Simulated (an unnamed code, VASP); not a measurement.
**Si3N4 (P6_3/m): VASP beside the unnamed code**

Aim: how closely do two programs agree when they are given the same cell, functional and k mesh? Of the first pair: The cell is taken from a series of runs on this material, whose earlier steps may have relaxed, scaled, displaced or heated it; both programs get it as it stands.

Calculated with the unnamed code; plane waves, with VASP 6.6.1 beside it; PBE.

## 1. Set-up

Symmetry: P2_1/m, No. 11, monoclinic system. The conventional cell has a = 7.664 Å, b = 2.926 Å, c = 7.664 Å, α = 90.00°, β = 120.00°, γ = 90.00°. Nearest to Si lie 4 N at 1.74 to 1.75 Å. Si has 4 N at 1.74 to 1.75 Å nearest. Nearest to N lie 3 Si at 1.74 Å. Nearest to N lie 3 Si at 1.75 Å. Nearest to N lie 3 Si at 1.75 Å. Farther neighbours and most contacts between anions are not listed.

Structure file:

```
Si N
1.0
     7.66392    0.00000    0.00000
    -3.83196    6.63715    0.00000
     0.00000    0.00000    2.92627
Si N
6 8
Direct
  0.23212 0.82591 0.74998
  0.40583 0.23159 0.25012
  0.82528 0.59320 0.25002
  0.17472 0.40680 0.74998
  0.59417 0.76841 0.74988
  0.76788 0.17409 0.25002
  0.33395 0.66727 0.74997
  0.66605 0.33273 0.25003
  0.96941 0.66903 0.74998
  0.29927 0.97014 0.25009
  0.67038 0.70021 0.24998
  0.32962 0.29979 0.75002
  0.03059 0.33097 0.25002
  0.70073 0.02986 0.74991
```

## 2. VASP: single point, PBE, pair 1

With cell and atoms fixed, the geometry can't cause a difference; cores, projectors, grids and the points listed under the comparison can.

Lines of VASP's logs that name or quote its potential files are left out.

Input file INCAR:

```
SYSTEM = Si3N4
PREC = Accurate
ENCUT = 520
EDIFF = 1E-06
NELM = 120
ISMEAR = 0
SIGMA = 0.01
LREAL = .FALSE.
ALGO = Normal
GGA = PE
NBANDS = 46
LORBIT = 11
LWAVE = .FALSE.
LCHARG = .FALSE.
ISIF = 2
ISYM = 2
LASPH = .TRUE.
GGA_COMPAT = .FALSE.
EFERMI = MIDGAP
KPAR = 2
```

Input file POSCAR:

```
Si3N4
1.0
    7.6639217100      0.0000000000      0.0000000000
   -3.8319608600      6.6371508900      0.0000000000
    0.0000000000      0.0000000000      2.9262725700
Si N
6 8
Direct
    0.2321208948      0.8259133999      0.7499760957
    0.4058266584      0.2315892931      0.2501227785
    0.8252827607      0.5932004931      0.2500212209
    0.1747172393      0.4067995069      0.7499787791
    0.5941733416      0.7684107069      0.7498772215
    0.7678791052      0.1740866001      0.2500239043
    0.3339526492      0.6672686617      0.7499746632
    0.6660473508      0.3327313383      0.2500253368
    0.9694079876      0.6690273814      0.7499820012
    0.2992668516      0.9701365908      0.2500867727
    0.6703813688      0.7002131985      0.2499761654
    0.3296186312      0.2997868015      0.7500238346
    0.0305920124      0.3309726186      0.2500179988
    0.7007331484      0.0298634092      0.7499132273
```

Input file KPOINTS:

```
Points of the shifted mesh
3
Reciprocal
 0.2500000000  0.2500000000  0.0833333333 1
 0.2500000000  0.2500000000  0.4166666667 1
 0.2500000000  0.2500000000  0.7500000000 1
```

PAW data sets: Si and N (PBE family, release 64).

Run with:

```console
mpirun -np 8 vasp_std
```

Numbers of over 12 decimals in the logs are rounded to 6 here.

Output:

```text
[banner, memory and clock lines left out]
running    8 mpi-ranks, on    1 nodes
 distrk:  each k-point on    4 cores,    2 groups
 distr:  one band on    1 cores,    4 groups

 POSCAR found type information on POSCAR SiN
 POSCAR found :  2 types and      14 ions
|                                                                             |
|           W    W    AA    RRRRR   N    N  II  N    N   GGGG   !!!           |
|           W    W   A  A   R    R  NN   N  II  NN   N  G    G  !!!           |
|           W    W  A    A  R    R  N N  N  II  N N  N  G       !!!           |
|           W WW W  AAAAAA  RRRRR   N  N N  II  N  N N  G  GGG   !            |
|           WW  WW  A    A  R   R   N   NN  II  N   NN  G    G                |
|           W    W  A    A  R    R  N    N  II  N    N   GGGG   !!!           |
|                                                                             |
|     For optimal performance we recommend to set                             |
|       NCORE = 2 up to number-of-cores-per-socket                            |
|     NCORE specifies how many cores store one orbital (NPAR=cpu/NCORE).      |
|     This setting can greatly improve the performance of VASP for DFT.       |
|     The default, NCORE=1 might be grossly inefficient on modern             |
|     multi-core architectures or massively parallel machines. Do your        |
|     Unfortunately you need to use the default for GW and RPA                |
|     calculations (for HF NCORE is supported but not extensively tested      |
|     yet).                                                                   |
|                                                                             |

 LDA part: xc-table for (Slater+PW92), standard interpolation
|                                                                             |
|           W    W    AA    RRRRR   N    N  II  N    N   GGGG   !!!           |
|           W    W   A  A   R    R  NN   N  II  NN   N  G    G  !!!           |
|           W    W  A    A  R    R  N N  N  II  N N  N  G       !!!           |
|           W WW W  AAAAAA  RRRRR   N  N N  II  N  N N  G  GGG   !            |
|           WW  WW  A    A  R   R   N   NN  II  N   NN  G    G                |
|           W    W  A    A  R    R  N    N  II  N    N   GGGG   !!!           |
|                                                                             |
|     The number of bands has been changed from the values supplied in        |
|     The orbitals not found in the WAVECAR file will be initialized with     |
|     random numbers, which is usually adequate. For correlated               |
|     calculations, however, you should redo the groundstate calculation.     |
|     I found NBANDS = 46. Now, NBANDS = 48.                                  |
|                                                                             |

 POSCAR, INCAR and KPOINTS ok, starting setup
 FFT: planning ... GRIDC
 FFT: planning ... GRID_SOFT
 FFT: planning ... GRID
 WAVECAR not read
 entering main loop
       N       E                     dE             d eps       ncg     rms          rms(c)
DAV:   1     0.267648792567E+03    0.26765E+03   -0.31401E+04   288   0.124E+03
DAV:   2    -0.109810609599E+03   -0.37746E+03   -0.36090E+03   368   0.266E+02
DAV:   3    -0.130671548598E+03   -0.20861E+02   -0.20747E+02   376   0.643E+01
DAV:   4    -0.130956118778E+03   -0.28457E+00   -0.28368E+00   368   0.818E+00
DAV:   5    -0.130962349002E+03   -0.62302E-02   -0.62249E-02   352   0.118E+00    0.289E+01
DAV:   6    -0.114680178410E+03    0.16282E+02   -0.53249E+01   360   0.287E+01    0.130E+01
DAV:   7    -0.114660528418E+03    0.19650E-01   -0.32115E+00   368   0.695E+00    0.618E+00
DAV:   8    -0.114615749426E+03    0.44779E-01   -0.16098E-01   352   0.189E+00    0.228E+00
DAV:   9    -0.114614590686E+03    0.11587E-02   -0.39774E-02   368   0.993E-01    0.321E-01
DAV:  10    -0.114616394772E+03   -0.18041E-02   -0.33468E-03   344   0.241E-01    0.176E-01
DAV:  11    -0.114617176472E+03   -0.78170E-03   -0.96793E-04   344   0.151E-01    0.286E-02
DAV:  12    -0.114617193691E+03   -0.17218E-04   -0.38289E-05   360   0.321E-02    0.117E-02
DAV:  13    -0.114617214641E+03   -0.20950E-04   -0.20923E-05   336   0.193E-02    0.625E-03
DAV:  14    -0.114617217803E+03   -0.31625E-05   -0.25198E-06   312   0.766E-03    0.288E-03
DAV:  15    -0.114617218760E+03   -0.95675E-06   -0.16776E-06   288   0.522E-03
   1 F= -.11461722E+03 E0= -.11461722E+03  d E =0.000000E+00
```

From OUTCAR (step 2):

```text
ion  position               nearest neighbor table
   1  0.232  0.826  0.750-   7 1.74  10 1.75  10 1.75   9 1.75   4 3.02   5 3.02   2 3.07   2 3.07
                             3 3.08   3 3.08
   2  0.406  0.232  0.250-   8 1.74  10 1.75  12 1.75  12 1.75   3 3.02   6 3.02   1 3.07   1 3.07
                             4 3.08   4 3.08
   3  0.825  0.593  0.250-   8 1.74  11 1.75   9 1.75   9 1.75   6 3.02   2 3.02   5 3.08   5 3.08
                             1 3.08   1 3.08
   4  0.175  0.407  0.750-   7 1.74  12 1.75  13 1.75  13 1.75   1 3.02   5 3.02   2 3.08   2 3.08
                             6 3.08   6 3.08
   5  0.594  0.768  0.750-   7 1.74  14 1.75  11 1.75  11 1.75   4 3.02   1 3.02   6 3.07   6 3.07
                             3 3.08   3 3.08
   6  0.768  0.174  0.250-   8 1.74  14 1.75  14 1.75  13 1.75   3 3.02   2 3.02   5 3.07   5 3.07
                             4 3.08   4 3.08
   7  0.334  0.667  0.750-   5 1.74   1 1.74   4 1.74
   8  0.666  0.333  0.250-   2 1.74   6 1.74   3 1.74
   9  0.969  0.669  0.750-   3 1.75   3 1.75   1 1.75
  10  0.299  0.970  0.250-   2 1.75   1 1.75   1 1.75
  11  0.670  0.700  0.250-   3 1.75   5 1.75   5 1.75
  12  0.330  0.300  0.750-   4 1.75   2 1.75   2 1.75
  13  0.031  0.331  0.250-   4 1.75   4 1.75   6 1.75
  14  0.701  0.030  0.750-   5 1.75   6 1.75   6 1.75

  LATTYP: Found a hexagonal cell.
 ALAT       =     7.6639217100
 C/A-ratio  =     0.3818244341

 Subroutine GETGRP returns: Found  2 space group operations
 (whereof  2 operations were pure point group operations)

The static configuration has the point symmetry S_2 .

   k-points           NKPTS =      3   k-points in BZ     NKDIM =      3   number of bands    NBANDS=     48

   dimension x,y,z NGX =    60 NGY =   60 NGZ =   24
   dimension x,y,z NGXF=   120 NGYF=  120 NGZF=   48

   ENCUT  =  520.0 eV  38.22 Ry    6.18 a.u.  14.25 14.25  5.44*2*pi/ulx,y,z

   NELECT =      64.0000    total number of electrons

 k-points in reciprocal lattice and weights: Points of the shifted mesh
   0.25000000  0.25000000  0.08333333       0.333
   0.25000000  0.25000000  0.41666667       0.333
   0.25000000  0.25000000  0.75000000       0.333

 average (electrostatic) potential at core
       1 -82.6145       2 -82.5795       3 -82.5960       4 -82.5960       5 -82.5795
       6 -82.6145       7 -60.7887       8 -60.7887       9 -61.1188      10 -61.1124
      11 -61.1022      12 -61.1022      13 -61.1188      14 -61.1124

 E-fermi :   8.7237

 k-point     1 :       0.2500    0.2500    0.0833
  band No.  band energies     occupation
    ...
     28       5.0732      2.00000
     29       5.2047      2.00000
     30       5.6278      2.00000
     31       6.0139      2.00000
     32       6.1404      2.00000
     33      11.4962      0.00000
     34      11.6571      0.00000
     35      11.6798      0.00000
     36      12.1250      0.00000
     37      12.3415      0.00000
    ...

 k-point     2 :       0.2500    0.2500    0.4167
  band No.  band energies     occupation
    ...
     28       4.7180      2.00000
     29       4.9809      2.00000
     30       5.2093      2.00000
     31       5.3811      2.00000
     32       5.6650      2.00000
     33      11.3070      0.00000
     34      11.5737      0.00000
     35      12.0005      0.00000
     36      12.2524      0.00000
     37      12.6305      0.00000
    ...

 k-point     3 :       0.2500    0.2500    0.7500
  band No.  band energies     occupation
    ...
     28       4.8361      2.00000
     29       5.0196      2.00000
     30       5.2668      2.00000
     31       5.4909      2.00000
     32       5.9447      2.00000
     33      11.7949      0.00000
     34      11.9552      0.00000
     35      12.3898      0.00000
     36      12.8440      0.00000
     37      13.2797      0.00000
    ...

  Total       -0.2231052      0.3010273     -0.8493767      0.1880705     -0.0032963     -0.0078389
  in kB       -2.4014461      3.2401785     -9.1424670      2.0243411     -0.0354810     -0.0843753
  external PRESSURE =      -2.7679115 kB  Pullay stress =       0.0000000 kB

  energy-cutoff  :      520.00
  volume of cell :      148.85
      direct lattice vectors                 reciprocal lattice vectors
     7.663921710  0.000000000  0.000000000     0.130481500  0.075333529  0.000000000
    -3.831960860  6.637150890  0.000000000     0.000000000  0.150667058  0.000000000
     0.000000000  0.000000000  2.926272570     0.000000000  0.000000000  0.341731666

 POSITION                                       TOTAL-FORCE (eV/Angst)
 -----------------------------------------------------------------------------------
     -1.38591      5.48171      2.19463         0.007862     -0.001064     -0.001407
      2.22278      1.53709      0.73193        -0.000497     -0.002486      0.001113
      4.05178      3.93716      0.73163         0.004495      0.013011      0.000065
     -0.21982      2.69999      2.19464        -0.004495     -0.013011     -0.000065
      1.60918      5.10006      2.19435         0.000497      0.002486     -0.001113
      5.21787      1.15544      0.73164        -0.007862      0.001064      0.001407
      0.00244      4.42876      2.19463        -0.003320      0.003848      0.000280
      3.82952      2.20839      0.73164         0.003320     -0.003848     -0.000280
      4.86578      4.44044      2.19465        -0.008925     -0.003920      0.000337
     -1.42397      6.43894      0.73182        -0.005601     -0.001221      0.000826
      2.45456      4.64742      0.73150         0.001671      0.000301      0.000833
      1.37740      1.98973      2.19477        -0.001671     -0.000301     -0.000833
     -1.03382      2.19672      0.73162         0.008925      0.003920     -0.000337
      5.25593      0.19821      2.19445         0.005601      0.001221     -0.000826
 -----------------------------------------------------------------------------------
    total drift:                                0.000000      0.000000     -0.000000

  FREE ENERGIE OF THE ION-ELECTRON SYSTEM (eV)
  ---------------------------------------------------
  free  energy   TOTEN  =      -114.6172187600 eV

  energy  without entropy=     -114.6172187600  energy(sigma->0) =     -114.61721876

 total charge
# of ion       s       p       d       tot
------------------------------------------
    1        0.674   0.955   0.000   1.630
    2        0.672   0.959   0.000   1.631
    3        0.670   0.960   0.000   1.629
    4        0.670   0.960   0.000   1.629
    5        0.672   0.959   0.000   1.631
    6        0.674   0.955   0.000   1.630
    7        1.222   2.722   0.000   3.944
    8        1.222   2.722   0.000   3.944
    9        1.222   2.707   0.000   3.929
   10        1.219   2.713   0.000   3.932
   11        1.218   2.712   0.000   3.930
   12        1.218   2.712   0.000   3.930
   13        1.222   2.707   0.000   3.929
   14        1.219   2.713   0.000   3.932
--------------------------------------------------
tot         13.793  27.459   0.000  41.252
```

The run ends at a pressure of -0.28 GPa, with forces up to 0.014 eV/Å.

(Part 1 of 3 ends here.)

[Lines on the potential files, build, host, timing and source positions are cut from VASP's logs without a mark.]

[Logs are printed without paths, hosts, clocks, repeated set-up lines and the standing remarks that a program may print on its own settings, such as how far it seeks lower states.]

[Hosts, paths, dates, database ids (printed as entryN), source tags and the programs' standing remarks are cut or masked in the printed files.]

[VASP runs that did not converge can be left out without a line of their own.]
